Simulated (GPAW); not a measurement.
# GaSb (F-43m) in GPAW: further runs

The runs below take GaSb through equation of state, band structure, single point, phonons, with TASK, PBEsol, revTPSS+D3, TB-mBJ, r4SCAN, LDA.

Everything below comes from runs of GPAW 26.7.0. Logs are shortened: lines on timing, memory, paths and dates and some standing lists are left out, and cuts for length are marked. The log counts tension as positive stress, the text compression.

**The experiment to reproduce.**

From a printed reference work, data compilation, for a bulk crystal of GaSb at 4.2 K: band gap 0.811 eV (direct).

The runs below are set against these values where they give the same quantity.

### Step 1. The crystal as given

It takes space group F-43m (No. 216, cubic). The conventional cell has a = 6.118 Å, b = 6.118 Å, c = 6.118 Å, α = 90.00°, β = 90.00°, γ = 90.00°. Sb (site symmetry -43m) is surrounded by 4 Ga at 2.65 Å. Around Ga (site symmetry -43m) lie 4 Sb at 2.65 Å.

### Step 2. Equation of state, TASK

Input file run.py:

```python
from ase.eos import EquationOfState
from ase.io import Trajectory
from ase.spacegroup import crystal
from ase.units import GPa
from gpaw import GPAW, PW

# Sb 4c
# Ga 4a
atoms = crystal(['Sb', 'Ga'],
                basis=[[0.25, 0.25, 0.25],
                       [0.0, 0.0, 0.0]],
                spacegroup=216, setting=1,  # F-43m
                cellpar=[6.118, 6.118, 6.118, 90.0, 90.0, 90.0],
                primitive_cell=True)

traj = Trajectory('eos.traj', 'w')
volumes, energies = [], []
for x in [0.94, 0.96, 0.98, 1.0, 1.02, 1.04, 1.06]:
    a = atoms.copy()
    a.set_cell(atoms.cell * x**(1 / 3), scale_atoms=True)
    calc = GPAW(mode=PW(600),
                xc='MGGA_X_TASK+LDA_C_PW',
                kpts={'size': (6, 6, 6), 'gamma': True},
                occupations={'name': 'fermi-dirac', 'width': 0.05},
                nbands=18,
                convergence={'density': 1e-05, 'energy': 1e-05},
                maxiter=150,
                txt=f'eos-{x:.2f}.txt')
    a.calc = calc
    energies.append(a.get_potential_energy(force_consistent=True))
    volumes.append(a.get_volume())
    p = -a.get_stress()[:3].mean() / GPa
    calc.write(f'eos-{x:.2f}.gpw')
    traj.write(a)
    print(f'{x:.2f} {volumes[-1]:10.4f} A^3 {energies[-1]:14.6f} eV {p:9.3f} GPa', flush=True)

v0, e0, B = EquationOfState(volumes, energies, eos='birchmurnaghan').fit()
print(f'V0 = {v0:.4f} A^3, E0 = {e0:.6f} eV, B0 = {B / GPa:.2f} GPa')
```

Potentials or basis: GPAW PAW data sets (gpaw-data 1.2.1), pw.

Run with:

```sh
> OMP_NUM_THREADS=1 python run.py
```

Log:

```text
__  _  _
 | _ |_)|_||  |
 |__||  | ||/\| - 26.7.0

Input parameters:
  mode=PW(ecut=600.0),
  convergence={'density': 1e-05, 'energy': 1e-05},
  kpts=MonkhorstPack(size=(6, 6, 6), gamma=True),
  maxiter=150,
  nbands=18,
  occupations=Occupations(name='fermi-dirac', width=0.05),
  xc=XC(name='MGGA_X_TASK+LDA_C_PW')

Diagonalizing LCAO Hamiltonian
Converting LCAO to pw mode

            Sb

       Ga

Atoms  # Å, Bohr magnetons
|   | symbol |        x |        y |        z |    initial magnetic moments |
|---|--------|----------|----------|----------|-----------------------------|
| 0 |     Sb | 1.498277 | 1.498277 | 1.498277 | ( 0.0000,  0.0000,  0.0000) |
| 1 |     Ga | 0.000000 | 0.000000 | 0.000000 | ( 0.0000,  0.0000,  0.0000) |

Unit cell  # Å
| periodic |        x |        y |        z |  lengths |    angles |
|----------|----------|----------|----------|----------|-----------|
|      yes | 0.000000 | 2.996554 | 2.996554 | 4.237767 | 60.000000 |
|      yes | 2.996554 | 0.000000 | 2.996554 | 4.237767 | 60.000000 |
|      yes | 2.996554 | 2.996554 | 0.000000 | 4.237767 | 60.000000 |

Number of symmetries: 24
Symmetry operations  # r_c * U_cc + t_c -> r_c
|    | kind |            matrix            |
|----|------|------------------------------|
|  0 |  E   |  1, 0, 0,  0, 1, 0,  0, 0, 1 |
|  1 |  σ   |  1, 0, 0,  0, 0, 1,  0, 1, 0 |
|  2 |  σ   |  1, 0,-1,  0, 1,-1,  0, 0,-1 |
|  3 |  C3  |  1, 0,-1,  0, 0,-1,  0, 1,-1 |
|  4 |  C3  |  1,-1, 0,  0,-1, 1,  0,-1, 0 |
|  5 |  σ   |  1,-1, 0,  0,-1, 0,  0,-1, 1 |
|  6 |  σ   |  0, 1, 0,  1, 0, 0,  0, 0, 1 |
|  7 |  C3  |  0, 1, 0,  0, 0, 1,  1, 0, 0 |
|  8 |  C2  |  0, 1,-1,  1, 0,-1,  0, 0,-1 |
|  9 |  S4  |  0, 1,-1,  0, 0,-1,  1, 0,-1 |
| 10 |  C3  |  0, 0, 1,  1, 0, 0,  0, 1, 0 |
| 11 |  σ   |  0, 0, 1,  0, 1, 0,  1, 0, 0 |
| 12 |  S4  |  0, 0,-1,  1, 0,-1,  0, 1,-1 |
| 13 |  C3  |  0, 0,-1,  0, 1,-1,  1, 0,-1 |
| 14 |  S4  |  0,-1, 1,  1,-1, 0,  0,-1, 0 |
| 15 |  C2  |  0,-1, 1,  0,-1, 0,  1,-1, 0 |
| 16 |  C3  |  0,-1, 0,  1,-1, 0,  0,-1, 1 |
| 17 |  S4  |  0,-1, 0,  0,-1, 1,  1,-1, 0 |
| 18 |  S4  | -1, 1, 0, -1, 0, 1, -1, 0, 0 |
| 19 |  C3  | -1, 1, 0, -1, 0, 0, -1, 0, 1 |
| 20 |  C3  | -1, 0, 1, -1, 1, 0, -1, 0, 0 |
| 21 |  S4  | -1, 0, 1, -1, 0, 0, -1, 1, 0 |
| 22 |  σ   | -1, 0, 0, -1, 1, 0, -1, 0, 1 |
| 23 |  C2  | -1, 0, 0, -1, 0, 1, -1, 1, 0 |

BZ-sampling:
  Number of BZ points: 216
  Number of IBZ points: 16

  Monkhorst-Pack size: [6, 6, 6]
  Monkhorst-Pack shift: [0.08333333333333333, 0.08333333333333333, 0.08333333333333333]

K-points  # in reciprocal-cell coordinates
|     |                                coordinates |     weight |
|-----|--------------------------------------------|------------|
|   0 | (  0.00000000,   0.00000000,   0.00000000) | 0.00462963 |
|   1 | (  0.16666667,   0.16666667,   0.00000000) | 0.02777778 |
|   2 | (  0.16666667,   0.16666667,   0.16666667) | 0.03703704 |
|   3 | (  0.33333333,   0.16666667,   0.16666667) | 0.05555556 |
|   4 | (  0.33333333,   0.33333333,  -0.33333333) | 0.05555556 |
|   5 | (  0.33333333,   0.33333333,   0.00000000) | 0.02777778 |
|   6 | (  0.33333333,   0.33333333,   0.16666667) | 0.11111111 |
|   7 | (  0.33333333,   0.33333333,   0.33333333) | 0.03703704 |
|   8 | (  0.50000000,   0.33333333,  -0.33333333) | 0.11111111 |
|   9 | (  0.50000000,   0.33333333,  -0.16666667) | 0.05555556 |
| ... |                                            |            |
|  15 | (  0.50000000,   0.50000000,   0.50000000) | 0.01851852 |

Plane wave coefficients: 1820
Cutoff: 600.0 eV

Spin-components: 1 (collinear spins)
Bands:           18
Projectors:      11
Spin-degeneracy: 2
Datatype:        complex128

Parallelization:
  kpt:    1
  domain: 1
  band:   1

Density:
  Valence electrons: 18.0
  Components: 1
  Grid points: [24 24 24]
  Charge: 0.0  # |e|

Potential:
  Grid points: [24 24 24]

species:
  Sb:
    name:    Antimony
    Z:       51.0
    valence: 15
    core:    36
    charge:  0.0  # [|e|]
    compensation charges:
      type: gauss
      rc: 0.36  # [Å]
      lmax: 2
    cutoffs:
      filter: 2.23  # [Å]
      core: 2.23  # [Å]
    projectors
    | kind |    occ | energy [eV] | rcut [Å] |
    |------|--------|-------------|----------|
    |   5s |  2.000 |     -12.815 |    1.154 |
    |   5p |  3.000 |      -4.830 |    1.233 |
    |   4d | 10.000 |     -33.514 |    1.196 |
    |    s |        |      14.396 |    1.154 |
    |    p |        |      22.381 |    1.233 |
    |    d |        |      -6.303 |    1.196 |

    Using partial waves for Sb as LCAO basis

  Ga:
    name:    Gallium
    Z:       31.0
    valence: 3
    core:    28
    charge:  0.0  # [|e|]
    compensation charges:
      type: gauss
      rc: 0.37  # [Å]
      lmax: 2
    cutoffs:
      filter: 2.06  # [Å]
      core: 4.17  # [Å]
    projectors
    | kind |    occ | energy [eV] | rcut [Å] |
    |------|--------|-------------|----------|
    |   4s |  2.000 |      -8.945 |    1.164 |
    |   4p |  1.000 |      -2.580 |    1.164 |
    |    s |        |      18.266 |    1.164 |
    |    p |        |      24.631 |    1.164 |
    |    d |        |       0.000 |    1.164 |

    Using partial waves for Ga as LCAO basis

Reference energy: -229166.229777  # eV

eigensolver:
  PPCG
  Converge bands: occupied
  niter=2

density mixing:
  MSR1-Mixer
  Pratt-step length: 0.05
  Maximum mixing coefficient: 0.75
  Old densities: 10
  SVD Regularization: 0.005
  Good broyden scale: 1.0
  Trust region scale: 1.0
  Backstep threshold: 4.0
  History deletion threshold: 6.0
  Fourier metric: weight=20.0, sigma=0.015

occupation numbers:
  Fermi-Dirac:
    width: 0.0500  # eV

poisson solver:
  ecut: 4800.0  # eV

xc functional:
  name: MGGA_X_TASK+LDA_C_PW with 2 nearest neighbor stencil

convergence criteria:
- Maximum integral of absolute [dens]ity change: 1e-05 electrons / valence electron
- Maximum [total energy] change in last 3 cyles: 1e-05 eV / valence electron
- Maximum integral of absolute [eigenst]ate change: 4e-08 eV^2 / valence electron
maximum number of iterations: 150

SCF iterations
|iter     | |      energy | eigst |  dens |
|---------|-|-------------|-------|-------|
|iter:   1| |   23.089817 | +0.35 |       |
|iter:   2| |   30.850359 | -0.30 | -1.33 |
|iter:   3| |   29.138089 | -0.41 | -1.29 |
|iter:   4| |   30.614112 | -0.46 | -0.97 |
|iter:   5| |   30.519971 | -1.50 | -1.64 |
|iter:   6| |   30.519821 | -2.84 | -2.11 |
|iter:   7| |   30.518805 | -3.54 | -2.67 |
|iter:   8| |   30.518798 | -5.30 | -3.70 |
|iter:   9| |   30.518797c| -6.68 | -4.11 |
|iter:  10| |   30.518797c| -7.42c| -4.62 |
|iter:  11| |   30.518797c| -7.74c| -5.04c|

Converged in 11 steps
Energy contributions relative to reference atoms: (reference = -229166.229777)

Energy contributions:
  Kinetic:          25.132547
  Coulomb:         -21.775251
  Zero:              0.356736
  External:          0.000000
  Xc:               26.804765
  Entropy:          -0.000000
  Spinorbit:         0.000000
  ----------------------------
  Free energy:      30.518797
  Extrapolated:     30.518797

dipole moment: (-19.930379, -19.930379, -19.930379)  # |e|*Ang

Fermi level: 5.993
Eigenvalues  # (at kpt = [0.000, 0.000, 0.000])
| band index |      eig [eV] | occ [0-2] |
|------------|---------------|-----------|
|          0 |       -24.779 |     2.000 |
|          1 |       -24.779 |     2.000 |
|          2 |       -24.779 |     2.000 |
|          3 |       -24.743 |     2.000 |
|          4 |       -24.743 |     2.000 |
|          5 |        -7.858 |     2.000 |
[... 10 lines left out ...]
|         16 |        17.188 |     0.000 |
|         17 |        17.188 |     0.000 |

Gap: 1.310 eV
Transition (v -> c):
  (s=0, k=0, n=8, [0.00, 0.00, 0.00]) -> (s=0, k=15, n=9, [0.50, 0.50, 0.50])
Direct/indirect transitions are different
Direct gap: 1.395 eV
Transition at: (s=0, k=0, n=8, [0.00, 0.00, 0.00])

Stress tensor  # eV/Ang^3
|         x |         y |         z |
|-----------|-----------|-----------|
| -0.047532 |  0.000000 |  0.000000 |
|  0.000000 | -0.047532 |  0.000000 |
|  0.000000 |  0.000000 | -0.047532 |

# Writing to eos-0.94.gpw (mode='')
```

Run time: 4.9 min. Hardware: 1 thread of Arm Neoverse V1, shared host; peak memory 0.9 GiB.

What came out:

```
Equilibrium volume : 30.50 Å³/atom (rough: see the caveat)
Bulk modulus       : 45 GPa (rough)
```

Energy against volume, from the lowest point:
| volume (Å³/atom) | energy (meV/atom) |
| --- | --- |
| 26.907 | 75.77 |
| 27.480 | 51.34 |
| 28.052 | 32.33 |
| 28.625 | 18.18 |
| 29.197 | 8.37 |
| 29.770 | 2.44 |
| 30.342 | 0.00 |

Caveat: the minimum lies near or beyond the end of the volumes run; the PAW data sets were made with another functional, which shifts forces and pressure a little. The run has no spin-orbit coupling, so splittings on Sb are missing.

### Step 3. Band structure, PBEsol, spin-orbit coupling, no magnetisation

Input file run.py:

```python
import numpy as np
from ase.dft.bandgap import bandgap
from ase.io import read, write
from ase.units import GPa
from gpaw import GPAW, PW, setup_paths
from gpaw.spinorbit import soc_eigenstates

setup_paths.insert(0, '.')

atoms = read('GaSb.cif')

calc = GPAW(mode=PW(600),
            xc='PBEsol',
            kpts={'size': (6, 6, 6), 'gamma': True},
            occupations={'name': 'fermi-dirac', 'width': 0.05},
            nbands=18,
            convergence={'density': 1e-05, 'energy': 1e-05},
            maxiter=150,
            txt='gpaw.txt')
atoms.calc = calc
energy = atoms.get_potential_energy()
forces = atoms.get_forces()
stress = atoms.get_stress()
calc.write('gs.gpw')
write('result.traj', atoms)
print(f'Energy: {energy:.6f} eV')
print('Forces (eV/A):')
print(forces.round(4))
print('Stress (GPa):', (stress / GPa).round(3))
print('Fermi level:', round(calc.get_fermi_level(), 4), 'eV')
print(f'Gap: {bandgap(calc)[0]:.4f} eV, direct: {bandgap(calc, direct=True)[0]:.4f} eV')

path = atoms.cell.bandpath('GXWKGLUWLK,UX', npoints=60, eps=1e-4)
bs_calc = calc.fixed_density(kpts=path, symmetry='off', nbands=30,
                             convergence={'bands': 'CBM+6.0', 'eigenstates': 1e-6}, txt='bands.txt')
bs = bs_calc.band_structure()
bs.write('bs.json')
print(f'Gap on the path: {bandgap(bs_calc)[0]:.4f} eV')

soc = soc_eigenstates(bs_calc, theta=90, phi=0)
np.savetxt('soc_bands.dat', soc.eigenvalues(), fmt='%.4f')
mesh = soc_eigenstates('gs.gpw', theta=90, phi=0)
np.savetxt('soc_mesh.dat', mesh.eigenvalues(), fmt='%.4f')
print('Fermi level with spin-orbit coupling:', round(mesh.fermi_level, 4), 'eV')
```

Input file GaSb.cif:

```cif
data_GaSb
_cell_length_a 4.32607929
_cell_length_b 4.32607929
_cell_length_c 4.32607929
_cell_angle_alpha 60.00000000
_cell_angle_beta 60.00000000
_cell_angle_gamma 60.00000000
_space_group_name_H-M_alt 'P1'
_space_group_name_Hall 'P 1'
_space_group_IT_number 1
loop_
_space_group_symop_operation_xyz
'x,y,z'
loop_
_atom_site_label
_atom_site_type_symbol
_atom_site_symmetry_multiplicity
_atom_site_Wyckoff_symbol
_atom_site_fract_x
_atom_site_fract_y
_atom_site_fract_z
_atom_site_occupancy
Sb1 Sb 1 a 0.7500000000 0.7500000000 0.7500000000 1
Ga1 Ga 1 a 0.0000000000 0.0000000000 0.0000000000 1
```

Potentials or basis: PAW data sets generated in the run's folder for this functional, pw.

Run with:

```sh
> gpaw-setup -f PBEsol Ga Sb
> OMP_NUM_THREADS=1 python run.py
```

It took 40 s on 1 thread of Arm Neoverse V1, shared host; peak memory 0.28 GiB.

Results (log left out):

| Property | Result |
| --- | --- |
| Free energy | -8.4162 eV |
| Pressure | -0.1 GPa |
| Band gap along the path | none (metal or under the smearing width) |

Levels at the corners of the path, in eV from the Fermi level:
| point | band 16 | band 17 | band 18 | band 19 | band 20 | band 21 |
| --- | --- | --- | --- | --- | --- | --- |
| Γ | -0.20 | 0.02 | 0.02 | 0.02 | 0.02 | 2.40 |
| X | -2.96 | -2.68 | -2.68 | 0.63 | 0.63 | 0.94 |
| W | -3.47 | -3.36 | -3.34 | 3.20 | 3.64 | 4.02 |
| K | -3.77 | -2.44 | -2.41 | 1.11 | 1.13 | 3.53 |
| Γ | -0.20 | 0.02 | 0.02 | 0.02 | 0.02 | 2.40 |
| L | -1.63 | -1.17 | -1.17 | 0.14 | 0.15 | 3.45 |
| U | -3.77 | -2.44 | -2.41 | 1.11 | 1.13 | 3.53 |
| W | -3.47 | -3.36 | -3.34 | 3.20 | 3.64 | 4.02 |
| L | -1.63 | -1.17 | -1.17 | 0.14 | 0.15 | 3.45 |
| K | -3.77 | -2.44 | -2.41 | 1.11 | 1.13 | 3.53 |
| U | -3.77 | -2.44 | -2.41 | 1.11 | 1.13 | 3.53 |
| X | -2.96 | -2.68 | -2.68 | 0.63 | 0.63 | 0.94 |

Caveat: spin-orbit coupling was added after a scalar SCF, so levels and gaps hold it while energy, forces, pressure and moments don't; this program's spin-orbit splittings come out too wide for heavy elements; this crystal is a semiconductor, whose small gap the functional closes, so the metal is an error of the method.

### Step 4. Equation of state, revTPSS+D3

Input file run.py:

```python
from ase.calculators.mixing import SumCalculator
from ase.eos import EquationOfState
from ase.io import Trajectory
from ase.spacegroup import crystal
from ase.units import GPa
from dftd3.ase import DFTD3
from gpaw import GPAW, PW

# Sb 4c
# Ga 4a
atoms = crystal(['Sb', 'Ga'],
                basis=[[0.25, 0.25, 0.25],
                       [0.0, 0.0, 0.0]],
                spacegroup=216, setting=1,  # F-43m
                cellpar=[6.118, 6.118, 6.118, 90.0, 90.0, 90.0],
                primitive_cell=True)

traj = Trajectory('eos.traj', 'w')
volumes, energies = [], []
for x in [0.94, 0.96, 0.98, 1.0, 1.02, 1.04, 1.06]:
    a = atoms.copy()
    a.set_cell(atoms.cell * x**(1 / 3), scale_atoms=True)
    calc = GPAW(mode=PW(600),
                xc='MGGA_X_REVTPSS+MGGA_C_REVTPSS',
                kpts={'size': (6, 6, 6), 'gamma': True},
                occupations={'name': 'fermi-dirac', 'width': 0.05},
                nbands=18,
                convergence={'density': 1e-05, 'energy': 1e-05},
                eigensolver='davidson',
                maxiter=150,
                txt=f'eos-{x:.2f}.txt')
    a.calc = SumCalculator([calc, DFTD3(method='revtpss', damping='d3zero')])
    energies.append(a.get_potential_energy())
    volumes.append(a.get_volume())
    p = -a.get_stress()[:3].mean() / GPa
    calc.write(f'eos-{x:.2f}.gpw')
    traj.write(a)
    print(f'{x:.2f} {volumes[-1]:10.4f} A^3 {energies[-1]:14.6f} eV {p:9.3f} GPa', flush=True)

v0, e0, B = EquationOfState(volumes, energies, eos='birchmurnaghan').fit()
print(f'V0 = {v0:.4f} A^3, E0 = {e0:.6f} eV, B0 = {B / GPa:.2f} GPa')
```

Potentials or basis: GPAW PAW data sets (gpaw-data 1.2.1), pw.

Run with:

```sh
> OMP_NUM_THREADS=1 python run.py
```

It took 5.3 min on 1 thread of Arm Neoverse V1, shared host; peak memory 1 GiB.

Results (log left out):

```yaml
Equilibrium_volume: "27.98 Å³/atom (rough: see the caveat)"
Bulk_modulus: 57 GPa (rough)
```

Energy against volume, from the lowest point:
```
volume (Å³/atom)  energy (meV/atom)
          26.907               7.89
          27.480               1.66
          28.052               0.00
          28.625               2.46
          29.197               8.53
          29.770              17.72
          30.342              29.72
```

Caveat: the PAW data sets were made with another functional, which shifts forces and pressure a little. The run has no spin-orbit coupling, so splittings on Sb are missing.

### Step 5. Single point, TB-mBJ

Input file run.py:

```python
from ase.dft.bandgap import bandgap
from ase.io import read, write
from gpaw import GPAW, PW

atoms = read('GaSb.xyz')

calc = GPAW(mode=PW(600),
            xc='TB09',
            kpts={'size': (6, 6, 6), 'gamma': True},
            occupations={'name': 'fermi-dirac', 'width': 0.05},
            nbands=18,
            convergence={'density': 1e-05, 'energy': 1e-05},
            eigensolver='cg',
            maxiter=150,
            txt='gpaw.txt')
atoms.calc = calc
energy = atoms.get_potential_energy()
calc.write('gs.gpw')
write('result.traj', atoms)
print('Fermi level:', round(calc.get_fermi_level(), 4), 'eV')
print(f'Gap: {bandgap(calc)[0]:.4f} eV, direct: {bandgap(calc, direct=True)[0]:.4f} eV')
```

Input file GaSb.xyz:

```xyz
2
Lattice="0.0000000000 3.0590000000 3.0590000000 3.0590000000 0.0000000000 3.0590000000 3.0590000000 3.0590000000 0.0000000000" Properties=species:S:1:pos:R:3 pbc="T T T"
Sb     4.5885000000      4.5885000000      4.5885000000
Ga     0.0000000000      0.0000000000      0.0000000000
```

Potentials or basis: GPAW PAW data sets for LDA (gpaw-data 1.2.1), pw.

Run with:

```sh
> OMP_NUM_THREADS=1 python run.py
```

Run time: 40 s. Hardware: 1 thread of Arm Neoverse V1, shared host; peak memory 0.29 GiB.

It converged, with:

* Band gap on the k mesh: 0.92 eV, direct

Levels at points of the mesh, in eV from the valence-band top:
```
           k point  band 6  band 7  band 8  band 9  band 10  band 11  band 12  band 13
(0.00, 0.00, 0.00)  -11.20    0.00    0.00    0.00     0.92     3.12     3.12     3.12
(0.50, 0.50, 0.00)   -8.86   -6.46   -2.44   -2.44     1.39     1.78     9.27     9.27
(0.50, 0.50, 0.50)   -9.65   -6.03   -1.09   -1.09     1.03     4.07     4.07     7.28
```

Caveat: a model potential gives levels but no total energy; the PAW data sets were made with another functional, which shifts forces and pressure a little; spin-orbit coupling is left out, which moves the levels of the heavy elements.

[end of part 1 of 2]
